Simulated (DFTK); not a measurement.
A run of DFTK 0.8.2 is set up as follows.

Contents of run.jl:

```julia
using DFTK
using PseudoPotentialData
using Unitful, UnitfulAtomic
using LinearAlgebra, Printf
include("save.jl")
disable_threading()

# lattice vectors are the columns
lattice = austrip(1u"Å") * [           0.0          2.179          2.179;
                    2.179            0.0          2.179;
                    2.179          2.179            0.0]
symbols   = [:Si, :C]
positions = [[0.0, 0.0, 0.0],
             [0.75, 0.75, 0.75]]
pseudopotentials = Dict(:C => "C.upf", :Si => "Si.upf")
elements = Dict(s => ElementPsp(s, pseudopotentials; rcut=10.0) for s in unique(symbols))
atoms    = [elements[s] for s in symbols]

build_model(lattice, positions; symmetries=true) =
    model_DFT(lattice, atoms, positions;
              functionals=PBE(),
              temperature=austrip(0.05u"eV"),
              smearing=Smearing.FermiDirac(),
              symmetries)
Ecut  = 45.0  # hartree
kgrid = [10, 10, 10]
tol   = 1e-6
to_GPa = ustrip(uconvert(u"GPa", 1u"hartree/bohr^3"))

model = build_model(lattice, positions)
basis = PlaneWaveBasis(model; Ecut, kgrid)
display(basis)
scfres = self_consistent_field(basis;
                               tol,
                               nbandsalg=AdaptiveBands(model; n_bands_converge=9))
display(scfres.energies)
@printf "Fermi level: %.6f eV\n" ustrip(auconvert(u"eV", something(scfres.εF, NaN)))
forces = compute_forces_cart(scfres)
println("Forces (eV/Å)")
for (s, f) in zip(symbols, forces)
    @printf "%-3s %12.6f %12.6f %12.6f\n" s ustrip.(auconvert.(u"eV/Å", f))...
end
stress = compute_stresses_cart(scfres)
println("Stress (GPa)")
display(round.(stress * to_GPa; digits=4))
println("Levels at the first k-point (eV): ", round.(ustrip.(auconvert.(u"eV", scfres.eigenvalues[1][1:scfres.n_bands_converge])); digits=4))
save_scf!(scfres; forces, stress)
```

Potentials or basis: SG15 1.2 (PBE).

The run is started by

```bash
$ julia --threads=1 run.jl  # save.jl only writes the numbers to a file and isn't shown; printed stress counts tension as positive; times include loading and compiling
```

(1) Estimate the band gap on the k mesh.

(2) Estimate the pressure.

Results:

(1) 1.38 eV, indirect (least direct gap 4.53 eV).

(2) 3.5 GPa.

**What was measured.**

From “Insight into the structural, elastic and electronic properties of a new orthorhombic 6O-SiC polytype”, 2020, pmc:7200658, for a bulk crystal of SiC: band gap 2.4 eV (indirect).

Measured gap of SiC: 2.4 eV (indirect; quoted in “Insight into the structural, elastic and electronic properties of a new orthorhombic 6O-SiC polytype”, 2020, pmc:7200658). This calculation gives 1.38 eV (-1.02 eV). The value is that of PBE on a finite k mesh, which can miss the band edges, without temperature or zero-point motion. Semilocal functionals fall short of measured gaps as a rule.

The PBE single point behind this (2 atoms in its input) needed 72 s on one thread of AMD EPYC 9R45 (Zen 5). The host was shared with other jobs, which can slow a run.
